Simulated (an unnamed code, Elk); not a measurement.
# Bands of GaP

```
Ga P
1.0
     0.00000    2.72525    2.72525
     2.72525    0.00000    2.72525
     2.72525    2.72525    0.00000
Ga P
1 1
Direct
  0.00000 0.00000 0.00000
  0.75000 0.75000 0.75000
```

Atoms are numbered in the order listed.

The cell is COD entry 9008846, as deposited and not checked against the literature; nothing was relaxed.

These are results of DFT, PBE, all-electron APW+lo, Dirac cores, scalar-relativistic bands in Elk 11.2.3 with local patches, not measurements.

Numerical set-up: a Γ-centred 10×10×10 k mesh, Fermi–Dirac smearing of 0.0272 eV, R·Kmax = 8 on the mean sphere radius, lmax = 10, no spin polarisation; local orbitals for empty d or f shells were added to the species files; the unnamed code's LAPW agrees with Elk's plain run of this crystal within 0.15 eV in the gap (where the two part, Elk's levels and gaps are left out).

Points in fractions of the reciprocal vectors of this cell: Γ (0, 0, 0), X (-0.5, -0.5, 0), U (-0.375, -0.375, 0.25), K (-0.375, 0, 0.375), L (0, 0, 0.5), W (-0.5, -0.25, 0.25). The path joins them by straight lines in the order Γ–X–U–K–Γ–L–W–X; legs that retrace an earlier one aren't tabulated. Energies are in eV from the top of the valence band.

(1) List the levels at U between -20 and 10 eV.

(2) List the levels at W between -20 and 10 eV.

(3) List the levels at K between -20 and 10 eV.

(4) What is the band gap?

(5) What is the character of the state at the top of the valence band on the path?

(6) What is the character of the state at the bottom of the conduction band on the path?

## Answers

(1) -14.62, -14.47, -14.46, -14.43, -14.40, -9.56, -6.55, -3.94, -2.26, 2.19, 4.80, 8.23, 8.26, 9.30.

(2) -14.61, -14.47, -14.45, -14.43, -14.40, -9.43, -6.55, -3.57, -3.42, 4.70, 4.86, 6.10, 6.15.

(3) -14.62, -14.47, -14.46, -14.43, -14.40, -9.56, -6.55, -3.94, -2.26, 2.19, 4.80, 8.23, 8.26, 9.30.

(4) 1.59 eV, indirect from Γ to the line Γ–X (-0.5, -0.5, 0).

(5) P p 44 %, Ga p 7 %, Ga d 5 % inside the spheres, with 44 % between them (or in higher l).

(6) Ga p 7 %, Ga s 7 %, P d 5 % inside the spheres, with 70 % between them (or in higher l).

Wall times with 2 atoms in the input: unnamed code, 25 s on one thread (processor not recorded). Time covers all that its run computed. Some hosts were shared, so the times are rough. The unnamed code was a development build.
